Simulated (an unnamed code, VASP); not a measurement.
Given: the input of a run of the unnamed code on TiH2.

File input.yaml:

```yaml
crystal:
  lattice:
    - [-1.5965, 1.5965, 2.1335]
    - [1.5965, -1.5965, 2.1335]
    - [1.5965, 1.5965, -2.1335]
  atoms:
    - { symbol: Ti, position: [0.0, 0.0, 0.0] }
    - { symbol: H, position: [0.25, 0.75, 0.5] }
    - { symbol: H, position: [0.75, 0.25, 0.5] }
hamiltonian:
  xc: pbe
  pseudopotentials: { kind: paw }
kpoints:
  mp_grid: { grid: [12, 12, 12] }
scf:
  occupations: { method: gaussian, width: 0.02 }
output:
  forces: true
  stress: true
  eigenvalues: true
```

Potentials or basis: unnamed-code PAW.

The run is started by

```sh
$ dft run input.yaml --threads 1 --pin off --max-ram 3584MiB --backend cpu --events-out ev --progress --plain --runs-dir out
```

Task: Set up the same calculation for VASP 6.6.1. Potentials there: VASP PAW PBE potentials, release 64 (Ti_sv, H).

Result: As run (the cutoff follows the program's own potentials):

Contents of run.py:

```python
from ase.calculators.vasp import Vasp
from ase.dft.bandgap import bandgap
from ase.io import read

atoms = read('POSCAR')
calc = Vasp(
    directory='calc',
    xc='pbe',
    pp='PBE',
    setups='recommended',
    prec='Accurate',
    encut=520,
    ediff=1e-07,
    ismear=0,
    sigma=0.02,
    lreal=False,
    lasph=True,
    nelm=60,
    algo='Normal',
    isif=2,
    lwave=False,
    lcharg=False,
    kpts=[12, 12, 12],
    gamma=True,
    nbands=14,
)
atoms.calc = calc

print('energy (eV):', atoms.get_potential_energy())
print('free energy (eV):', atoms.get_potential_energy(force_consistent=True))
print('forces (eV/A):')
print(atoms.get_forces())
print('stress (eV/A^3, Voigt):', atoms.get_stress())
print('Fermi level (eV):', calc.get_fermi_level())
gap, top, bottom = bandgap(calc)
print('band gap (eV):', gap, 'from (spin, k, band)', top, 'to', bottom)
```

Contents of POSCAR:

```
TiH2
1.0
   -1.5965000000      1.5965000000      2.1335000000
    1.5965000000     -1.5965000000      2.1335000000
    1.5965000000      1.5965000000     -2.1335000000
Ti H
1 2
Direct
    0.0000000000      0.0000000000      0.0000000000
    0.2500000000      0.7500000000      0.5000000000
    0.7500000000      0.2500000000      0.5000000000
```

Potentials or basis: VASP PAW PBE potentials, release 64 (Ti_sv, H).

Run with:

```bash
$ python run.py
```

Both were run:

|  | VASP | unnamed code | unnamed code less VASP |
| --- | --- | --- | --- |
| gap on the k mesh at the Fermi level (eV) | none | none | - |
| pressure (GPa) | -1.1 | -1.1 | 0.00 |
| largest component of the traceless stress (GPa) | 0.35 | 0.35 | -0.006 |

A gap of «none» marks a metal or a gap that the smearing closes.

How long it took:

|  | unnamed code | VASP |
| --- | --- | --- |
| wall time | 2.5 s | not given |
| run on | 1 thread | 1 core |
| processor | Intel Xeon at 2.3 GHz | Intel Xeon Platinum 8488C (Sapphire Rapids) |
| launch command | `dft run input.yaml --threads 1 --pin off --max-ram 3584MiB --backend cpu --events-out ev --progress --plain --runs-dir out` | `python run.py` |

Each time is that of a single run on a host shared with other jobs, which can slow it. A time includes anything else that the run computed. The unnamed code was a development build. These times show the scale of the cost.
